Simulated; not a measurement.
# ZrS: response to biaxial strain in the a-b plane

The task here is to estimate one member of a computed series from the others.

The COD entry's cell or inner coordinates are ideal or old and differ from later refinements, so a difference from it is no clean test against experiment.

Method: DFT r2SCAN, scalar-relativistic, plane waves, PAW.

2 further runs of the same task are left out: 2 set aside as unsound or not needed.

**The system as given**

Symmetry: Fm-3m, No. 225, cubic system. Conventional cell: a = 5.225 Å, b = 5.225 Å, c = 5.225 Å, α = 90.00°, β = 90.00°, γ = 90.00°. Zr (site symmetry m-3m) has 6 S at 2.61 Å as nearest neighbours. S (site symmetry m-3m) is surrounded by 6 Zr at 2.61 Å.

Coordinates:

```
CELL_PARAMETERS angstrom
2.61246 2.61246 0.00000
-2.61246 2.61246 0.00000
0.00000 0.00000 5.22493
ATOMIC_POSITIONS crystal
Zr 0.00000 0.00000 0.00000
Zr 0.50000 0.50000 0.50000
S 0.50000 0.50000 0.00000
S 0.00000 0.00000 0.50000
```

The unstrained cell comes from an earlier run at this level (4 atoms, E(σ→0) -10207.9471 eV, gap none (metal)).

Set-up of the first run:

Input file input.yaml:

```yaml
crystal:
  lattice:
    - [2.5863398558, 2.5863398558, 0.0]
    - [-2.5863398558, 2.5863398558, 0.0]
    - [0.0, 0.0, 5.2562785756]
  atoms:
    - { symbol: Zr, position: [0.0, 0.0, 0.0] }
    - { symbol: Zr, position: [0.5, 0.5, 0.5] }
    - { symbol: S, position: [0.5, 0.5, 0.0] }
    - { symbol: S, position: [0.0, 0.0, 0.5] }
basis:
  ecutwfc: 500
kpoints:
  mp_grid: { grid: [14, 14, 10] }
hamiltonian:
  xc: r2scan
scf:
  occupations: { method: gaussian, width: 0.1 }
output:
  forces: true
  stress: true
  eigenvalues: true
relax:
  adjacent_minimum: "off"
  f_tol: 0.008
  max_steps: 40
  cell: { stress_tol: 0.015, fix: [a, b, gamma] }
```

Launch:

```
dft run input.yaml --threads 1 --pin off --max-ram 2560MiB --backend cpu --events-out ev --progress --plain --runs-dir out
```

Steps of the session up to this table: Strain -1.0 %; The cell strained by +1.0 %; Strain -2.0 %; The cell strained by +2.0 %.

One of the session's tables, all rows but one given; the rest of the session is left out.

Lengths are those of the vectors of the cell that was run; stresses in GPa:

```
strain (%)  ΔE (meV/atom)  a (Å)  b (Å)  c (Å)
      -2.0           17.2  3.621  3.621  5.259
      -1.0              ?      ?      ?      ?
      +0.0            0.0  3.695  3.695  5.225
      +1.0            3.2  3.732  3.732  5.204
      +2.0           14.0  3.768  3.768  5.194
```

Estimate the missing values for strain (%) = -1.0.

Worked estimate for «ΔE (meV/atom)». A straight line through the neighbours (-2.0, 17.2) and (0.0, 0.0) gives 17.2 + (0.0 − 17.2) × (-1.0 + 2.0) / (0.0 + 2.0) = 8.6; a parabola fitted to 3 rows on both sides gives 4.7.

The run gave: ΔE (meV/atom): 4.3; a (Å): 3.658; b (Å): 3.658; c (Å): 5.238. In «ΔE (meV/atom)» the line misses by +4.3 and the parabola by +0.4.

ΔE is over the unstrained cell. Stress in GPa, positive in compression, on the Cartesian axes of the input. 

Wall times: r2SCAN single point (4 atoms), 26 s; r2SCAN cell relaxation (5 runs, 2 to 4 atoms), 30 s to 6.6 min each. They ran on one thread of various Arm Neoverse and Intel Xeon processors. This isn't a like-for-like benchmark. The hosts were shared with other jobs. The program was a development build.
